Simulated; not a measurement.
Crystal: NbB2.

```
Nb B
1.0
     3.08600    0.00000    0.00000
    -1.54300    2.67255    0.00000
     0.00000    0.00000    3.30600
Nb B
1 2
Direct
  0.00000 0.00000 0.00000
  0.66667 0.33333 0.50000
  0.33333 0.66667 0.50000
```

Base run:

| Property | Result |
| --- | --- |
| Program | unnamed code |
| Functional | PBEsol |
| Potentials or basis | all-electron LAPW, non-relativistic |
| Cutoff | 271 eV (chosen from the basis error) |
| Basis error allowed | 0.002 eV/atom |
| k mesh | 10 × 10 × 8 |
| Occupations | fermi-dirac, width 0.05 eV |
| Spin | no spin polarisation |

Its results: pressure 2.6 GPa.

Question: The run is repeated on the same cell with these changes: potentials or basis from all-electron LAPW, non-relativistic to all-electron PAW datasets made for the crystal. What comes out?

Answer: Pressure 0.4 GPa.

Caveats: relativity is left out, which matters for the heavier elements (some runs).

The runs don't all hold the same shells in valence.

Time and hardware: of two timed runs behind this (PBEsol band structure; inputs of 3 atoms), the shorter needed 4.4 s of wall time and the longer 5.7 s, on 2 threads of Arm Neoverse V2. The hosts were shared with other jobs. The program was a development build.
